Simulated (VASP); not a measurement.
A run of VASP 6.6.1 is set up as follows.

run.py

```python
from ase.calculators.vasp import Vasp
from ase.dft.bandgap import bandgap
from ase.io import read

atoms = read('POSCAR')
calc = Vasp(
    directory='calc',
    xc='pbesol',
    pp='PBE',
    setups='gw',
    prec='Accurate',
    encut=600,
    ediff=1e-06,
    ismear=0,
    sigma=0.05,
    lreal=False,
    lasph=True,
    nelm=80,
    algo='Normal',
    isif=2,
    lwave=False,
    lcharg=False,
    lorbit=11,
    lsorbit=True,
    gga_compat=False,
    lmaxmix=4,
    ivdw=11,
    kpts=[6, 6, 6],
    gamma=True,
)
atoms.calc = calc

print('energy (eV):', atoms.get_potential_energy())
print('free energy (eV):', atoms.get_potential_energy(force_consistent=True))
print('forces (eV/A):')
print(atoms.get_forces())
print('stress (eV/A^3, Voigt):', atoms.get_stress())
print('Fermi level (eV):', calc.get_fermi_level())
gap, top, bottom = bandgap(calc)
print('band gap (eV):', gap, 'from (spin, k, band)', top, 'to', bottom)
```

The input POSCAR:

```
ScAs
1.0
    0.0000000000      2.7320000000      2.7320000000
    2.7320000000      0.0000000000      2.7320000000
    2.7320000000      2.7320000000      0.0000000000
As Sc
1 1
Direct
    0.5000000000      0.5000000000      0.5000000000
    0.0000000000      0.0000000000      0.0000000000
```

Potentials or basis: VASP PAW PBE potentials, release 64 (As_GW, Sc_sv_GW).

Command:

```bash
$ python run.py
```

Problem. Estimate the dispersion energy per atom.

Solution. -0.255 eV.

Problem. What does it give for the pressure?

Solution. -4.5 GPa.

Caveat: the PAW data sets were made with another functional, which shifts forces and pressure a little.

Time and hardware: the PBEsol+D3 single point with spin-orbit coupling behind this (2 atoms in its input) took 2.1 min (wall time) on one MPI rank of Intel Xeon Platinum 8488C (Sapphire Rapids). The host was shared, so the time is rough.
